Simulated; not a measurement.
**Cs2HgBr4: Field gradients at the nuclei**

The cell is a structure deposited in the COD.

```xyz
28
Lattice="7.8730 0.0000 0.0000 0.0000 10.2310 0.0000 -7.8730 0.0000 13.9060" Properties=species:S:1:pos:R:3 pbc="T T T"
Cs    5.8386    1.2134    1.4184
Cs   -1.9021    6.3289    5.5346
Cs   -5.8386    9.0176   12.4876
Cs    1.9021    3.9021    8.3714
Cs   -2.0446   10.0683    9.3421
Cs   -1.8919    4.9528   11.5169
Cs    2.0446    0.1627    4.5639
Cs    1.8919    5.2782    2.3891
Hg   -1.9470    2.2611    5.9031
Hg    5.8835    7.3766    1.0499
Hg    1.9470    7.9699    8.0029
Hg   -5.8835    2.8544   12.8561
Br   -2.0076    9.9466    5.7056
Br    5.9441    4.8311    1.2474
Br    2.0076    0.2844    8.2004
Br   -5.9441    5.3999   12.6586
Br   -2.2501    3.3169    8.2463
Br   -1.6864    8.4324   12.6127
Br    2.2501    6.9141    5.6597
Br    1.6864    1.7986    1.2933
Br    0.2622    3.3210    5.0284
Br    3.6743    8.4365    1.9246
Br   -0.2622    6.9100    8.8776
Br   -3.6743    1.7945   11.9814
Br    4.0231    3.2156    4.4263
Br   -0.0866    8.3311    2.5267
Br   -4.0231    7.0154    9.4797
Br    0.0866    1.8999   11.3793
```

Atoms are numbered from 1 in the order listed; like atoms form one site, named after its first atom.

Method: Kohn–Sham DFT, PBE, plane waves and PAW, scalar-relativistic, 420 eV cutoff, Γ-centred 4×3×2 k-points, Fermi–Dirac smearing 0.02 eV.

V_zz is the principal component of the electric field gradient with the largest magnitude, η = (V_xx − V_yy)/V_zz and C_Q = eQV_zz/h. Directions are in the Cartesian axes of the cell vectors above, for the atom listed; none is given where the gradient is under 0.02 or η is above 0.95.

(1) Which values are expected at the nuclei?

## Answers

(1) 

```tsv
site	first atom	first shell	V_zz (10²¹ V/m²)	η	direction of V_zz (x, y, z)
Cs1	1	8 Br at 3.62–4.20 Å; also 2 Hg at 4.08–4.61 Å, 3 Br at 4.53–4.77 Å	2.15	0.25	-0.21 0.13 0.97
Cs5	5	9 Br at 3.60–4.23 Å; also 1 Hg at 4.21 Å	-3.68	0.83	0.01 0.98 0.19
Hg	9	4 Br at 2.55–2.60 Å	-5.15	0.28	0.19 0.94 0.29
Br13	13	1 Hg at 2.55 Å	33.4	0.03	0.04 1.00 0.08
Br17	17	1 Hg at 2.59 Å	29.6	0.04	-0.12 0.44 0.89
Br21	21	1 Hg at 2.60 Å	27.9	0.05	0.83 0.44 -0.34
Br25	25	1 Hg at 2.59 Å	28.4	0.14	0.73 -0.38 0.57
```

At Br13, Br17, Br21 and Br25 V_zz points along its bond to Hg (within 2°) in each case.

The largest force is 0.5 eV/Å, so the atoms aren't at the calculated equilibrium and relaxing them would move these values. Spin–orbit coupling is left out, which by the program's warning shifts gradients at and beside heavy atoms such as Hg by some per cent, and by up to a factor of two.

Hardware: 4 threads of Arm Neoverse V2 (aarch64; 8 cores open to the job, memory cap 8.0 GiB, no GPU), a shared host with a load of 0.5 a core. Wall time 57 s, CPU time 3.6 min, peak memory 4.5 GiB.
